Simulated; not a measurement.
Runs of the program on ZrPbO3. It takes space group Pm-3m (No. 221, cubic). The conventional cell has a = 4.209 Å, b = 4.209 Å, c = 4.209 Å, α = 90.00°, β = 90.00°, γ = 90.00°. Pb (site symmetry m-3m) has 12 O at 2.98 Å as nearest neighbours. Zr (site symmetry m-3m) is surrounded by 6 O at 2.10 Å. O (site symmetry 4/mmm) is surrounded by 2 Zr at 2.10 Å. The cell is a database's computed one.

```tsv
cell	target pressure (GPa)	gap on the mesh (eV)	pressure (GPa)
relaxed	0	(a)	0.0
relaxed to 5 GPa	5	2.90	5.0
relaxed to 2 GPa	2	2.89	2.0
relaxed to 10 GPa	10	2.91	10.0
relaxed to 20 GPa	20	2.92	20.0
relaxed to 30 GPa	30	2.92	30.0
```

Alike in all rows: task relaxation of cell and atoms; level r2SCAN; potentials or basis built-in PAW; no spin polarisation; k mesh 6 × 6 × 6; cutoff (eV) 500; smearing fermi-dirac 0.05 eV.

Task: Fill in the values left out.

Result: (a) 2.85.

Caveats: the plane-wave basis is chosen anew once the cell has moved, so the energies of steps on either side of that aren't comparable; spin-orbit coupling is left out, which as a rule narrows the gap of such compounds by several tenths of an eV; the PAW data sets come from PBE, with cores solved anew for the run's functional, which leaves a small shift of forces and pressure.

A k mesh can miss the band edges, and the runs leave out spin-orbit coupling on Pb, Zr.

Run times: 6 timed runs behind this (r2SCAN cell relaxation; inputs of 5 atoms) needed 8.7 to 11 s of wall time each (median 9.5 s), on 2 threads of Intel Xeon 6975P-C (Granite Rapids). Launch command: `dft run input.yaml --threads 2 --pin off --max-ram 5632MiB --backend cpu --events-out ev --progress --plain --runs-dir out`. The hosts were shared, so the times are rough. The program was a development build.
